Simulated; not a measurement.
Runs of the program on EuZn2Sb2. The structure is trigonal, space group P-3m1 (No. 164). The conventional cell has a = 4.511 Å, b = 4.511 Å, c = 7.523 Å, α = 90.00°, β = 90.00°, γ = 120.00°. Eu (site symmetry -3m) is surrounded by 6 Sb at 3.29 Å and 6 Zn at 3.77 Å. Sb (site symmetry 3m) is surrounded by 4 Zn at 2.70 to 2.79 Å. Zn (site symmetry 3m) is surrounded by 4 Sb at 2.70 to 2.79 Å. The cell is a database's computed one.

| task | level | cell | smearing | points for each segment of the path | gap on the mesh (eV) | pressure (GPa) | moment (μB) | relaxed volume (Å³/atom) | largest force (eV/Å) |
| --- | --- | --- | --- | --- | --- | --- | --- | --- | --- |
| band structure | BLYP | as given | fermi-dirac 0.05 eV | 14 | none | 4.1 | 6.95 | - | 0.28 |
| relaxation of cell and atoms | BLYP | relaxed | fermi-dirac 0.05 eV | - | - | 0.0 | 6.95 | (a) | 0.01 |
| relaxation of cell and atoms | revPBE | relaxed | fermi-dirac 0.05 eV | - | - | 0.0 | 6.95 | 27.66 | - |
| single point | PBE | as given | gaussian 0.012 eV | - | none | 0.8 | (b) | - | 0.18 |

Alike in all rows: potentials or basis built-in PAW; spin collinear, ferromagnetic start; k mesh 7 × 7 × 4; cutoff (eV) 420.

Task: Estimate the missing entries.

Result: (a) 28.87; (b) 6.96.

Caveats: spin-orbit coupling is left out, which moves the levels of the heavy elements; a cell with one magnetic atom can't hold antiferromagnetic order, which such compounds often take; without U or exact exchange the f levels are misplaced, which can close gaps and shift moments and volumes; the PAW data sets come from PBE, with cores solved anew for the run's functional, which leaves a small shift of forces and pressure (some runs); the plane-wave basis is chosen anew once the cell has moved, so the energies of steps on either side of that aren't comparable (some runs).

A k mesh can miss the band edges, and the runs leave out spin-orbit coupling on Eu, Sb.

A gap of «none» marks a metal or a gap under the smearing width.

Wall-clock times with 5 atoms in the input: PBE single point, 10 s; BLYP band structure, 26 s; revPBE cell relaxation, 45 s; BLYP cell relaxation, 51 s. They ran on 2 threads of Intel Xeon 6975P-C (Granite Rapids). Launch command: `dft run input.yaml --threads 2 --pin off --max-ram 5632MiB --backend cpu --events-out ev --progress --plain --runs-dir out`. This isn't a like-for-like benchmark. The hosts were shared, and the program was a development build.
